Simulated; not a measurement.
InHg, DFT, PBEsol, all-electron PAW with datasets made for the crystal, scalar-relativistic, run on 1 thread of Arm Neoverse V2 on a shared host.

The cell is COD entry 2106113, as deposited and not checked against the literature; nothing was relaxed. The listed cell was then made from it by scaling, straining or moving an atom.

Command: `dft run input.yaml --threads 1 --pin off --max-ram 3072MiB --backend cpu --events-out ev --progress --plain --runs-dir out`

```yaml
crystal:
  lattice:
    - [1.7860015713, 1.031148488, 4.4332233]
    - [-1.7860015713, 1.031148488, 4.4332233]
    - [0.0, -2.062296976, 4.4332233]
  atoms:
    - { symbol: In, position: [0.5, 0.5, 0.5] }
    - { symbol: Hg, position: [0.0, 0.0, 0.0] }
kpoints:
  mp_grid: { grid: [11, 11, 11] }
scf:
  occupations: { method: fermi_dirac, width: 0.05 }
hamiltonian:
  xc: pbesol
  pseudopotentials: { kind: all_electron, datasets: crystal }
output:
  forces: true
  stress: true
  eigenvalues: true
  efg: { contact_densities: true }
```

How large is the problem that the program sets up?

146 irreducible k-points, 479 plane waves at Γ, 17 bands.

About how long does it take, and how much memory does it use?

20 s of wall time for 9 SCF iterations, with a peak of 0.6 GiB. Times on shared machines scatter by tens of per cent.

And the same cell and mesh by PAW with the default files, asked for forces, stress, eigenvalues, efg, on the same hardware?

9.5 s, peak memory 0.48 GiB.
